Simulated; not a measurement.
# CaCd: pressure against volume

The task here is to estimate one member of a computed series from the others.

Computed with an electronic-structure code (DFT PBEsol, scalar-relativistic, unless a step's input says otherwise).

## Starting point

Symmetry: Pm-3m, No. 221, cubic system. Conventional cell: a = 3.809 Å, b = 3.809 Å, c = 3.809 Å, α = 90.00°, β = 90.00°, γ = 90.00°. Around Ca (site symmetry m-3m) lie 8 Cd at 3.30 Å. Cd (site symmetry m-3m) is surrounded by 8 Ca at 3.30 Å.

Coordinates:

```xyz
2
Lattice="3.8093 0.0000 0.0000 0.0000 3.8093 0.0000 0.0000 0.0000 3.8093" Properties=species:S:1:pos:R:3 pbc="T T T"
Ca    0.0000    0.0000    0.0000
Cd    1.9046    1.9046    1.9046
```

Structure from a Materials Project entry, not relaxed further.

Atoms are numbered in the order of the input: Ca1, Cd2.

Set-up of the first run:

input.yaml reads:

```yaml
crystal:
  lattice:
    - [3.7577775083, 0.0, 0.0]
    - [0.0, 3.7577775083, 0.0]
    - [0.0, 0.0, 3.7577775083]
  atoms:
    - { symbol: Ca, position: [0.0, 0.0, 0.0] }
    - { symbol: Cd, position: [0.5, 0.5, 0.5] }
kpoints:
  mp_grid: { grid: [10, 10, 10] }
scf:
  occupations: { method: fermi_dirac, width: 0.05 }
hamiltonian:
  xc: pbesol
  pseudopotentials: { kind: all_electron, lapw: { basis_error: 0.0005 } }
output:
  forces: true
  stress: true
  eigenvalues: true
```

Steps of the session up to this table: Volume × 0.96, LAPW; Volume × 0.96, PAW; Volume × 0.96, crystal datasets; Volume × 0.98, LAPW; Volume × 0.98, PAW; Volume × 1.02, LAPW; Volume × 1.02, PAW; Volume × 1.04, LAPW; Volume × 1.04, PAW; Volume × 1.04, crystal datasets.

One table of the session follows, with a row left open; its other results are not shown here.

It belongs to the step «The equation of state». 

| method | volume (Å³/atom) | pressure (GPa) |
| --- | --- | --- |
| LAPW | 26.532 | 0.37 |
| LAPW | 27.084 | -0.38 |
| LAPW | 27.637 | -1.04 |
| LAPW | 28.190 | -1.63 |
| LAPW | 28.743 | -2.15 |
| PAW | 26.532 | 0.37 |
| PAW | 27.084 | -0.37 |
| PAW | 27.637 | -1.03 |
| PAW | 28.190 | -1.62 |
| PAW | 28.743 | ? |
| crystal datasets | 26.532 | 0.37 |
| crystal datasets | 27.637 | -1.04 |
| crystal datasets | 28.743 | -2.15 |

Q: Estimate the row for PAW, 28.743 from the others.

As computed: pressure (GPa): -2.14. In the column «pressure (GPa)» it lies between crystal datasets, 28.743 (-2.15) and LAPW, 28.190 (-1.63).

Caveats from the session: Warnings in the runs' records: gradients without spin orbit, crystal datasets made.

Cost: 13 timed runs behind this (inputs of 2 atoms) needed 3.9 to 15 s of wall time each (median 9.6 s), on one thread (processor not recorded). The program was a development build.
